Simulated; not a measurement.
The system is CdI2.

```
CELL_PARAMETERS angstrom
4.24400 0.00000 0.00000
-2.12200 3.67541 0.00000
0.00000 0.00000 6.85900
ATOMIC_POSITIONS crystal
I 0.66667 0.33333 0.75080
I 0.33333 0.66667 0.24920
Cd 0.00000 0.00000 0.00000
```

Base run:

- Program: an electronic-structure code
- Functional: r2SCAN
- Potentials or basis: built-in PAW
- Cutoff: 500 eV (not typed: the program's choice for these potentials)
- k mesh: 7 × 7 × 4
- Occupations: fermi-dirac, width 0.05 eV
- Spin: no spin polarisation

Its results: band gap on the k mesh 2.87 eV, indirect (least direct gap 3.15 eV); pressure 1.1 GPa; largest force 0.051 eV/Å.

The run is repeated on the same cell with these changes: functional from r2SCAN to PBEsol; cutoff from 500 eV (not typed: the program's choice for these potentials) to 420 eV (not typed: the program's choice for these potentials). What comes out?

Band gap on the k mesh 2.34 eV, indirect (least direct gap 2.51 eV); pressure -0.4 GPa; largest force 0.095 eV/Å.

r2SCAN gives the wider gap, since meta-GGAs in the generalised Kohn-Sham scheme recover part of the derivative discontinuity.

Caveats: spin-orbit coupling is left out, which moves the levels of the heavy elements; the PAW data sets come from PBE, with cores solved anew for the run's functional, which leaves a small shift of forces and pressure; this functional lacks dispersion, which binds the layers, so the pressure and a relaxed spacing across them are unreliable (some runs).

Wall time of the runs with 3 atoms in the input: PBEsol band structure, 11 s; r2SCAN band structure, 30 s. They ran on 2 threads of Intel Xeon at 2.7 GHz. Launch command: `dft run input.yaml --threads 2 --pin off --max-ram 5632MiB --backend cpu --events-out ev --progress --plain --runs-dir out`. This isn't a like-for-like benchmark. The hosts were shared, so the times are rough. The program was a development build.
